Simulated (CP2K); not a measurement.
**Ta2O5 in CP2K: the effect of dispersion**

Ta2O5:

```
Ta O
1.0
     3.67700    0.00000    0.00000
     0.00000    3.89700    0.00000
     0.00000    0.00000    6.21700
Ta O
2 5
Direct
  0.00000 0.00000 0.00000
  0.50000 0.00000 0.50000
  0.00000 0.50000 0.00000
  0.50000 0.00000 0.00000
  0.50000 0.50000 0.50000
  0.00000 0.00000 0.68100
  0.00000 0.00000 0.31900
```

Alike in all runs:

```yaml
Program: CP2K 2026.2
Task: single point
Functional: PBE
Potentials_or_basis: POTENTIAL_UZH Ta GTH-PBE-q13, O GTH-PBE-q6; DZVP-MOLOPT-PBE-GTH basis
Density_cutoff: 8163 eV
k_mesh: 6 × 5 × 4
Occupations: fermi-dirac, width 0.05 eV
Spin: no spin polarisation
```

Question: One run gave: pressure 2.5 GPa. Which dispersion did it use?
A. none
B. D3(BJ)
C. D3
D. rVV10
E. D4

Answer: D.

| dispersion | pressure (GPa) |
| --- | --- |
| none | 3.8 |
| D3 | 1.5 |
| D3(BJ) | 1.2 |
| D4 | 1.3 |
| rVV10 | 2.5 |
| D3(BJ)+ATM | 1.4 |

Caveats: the basis of atomic orbitals isn't converged, which shifts pressures, moduli and gaps.

Run times: 6 timed runs behind this (inputs of 7 atoms) took 82 s to 2.3 min of wall time each (median 84 s), on one thread of Arm Neoverse V1. For example: PBE single point, 82 s; PBE+D4 single point, 84 s. Each time covers all that its run computed. The hosts were shared, so the times are rough.
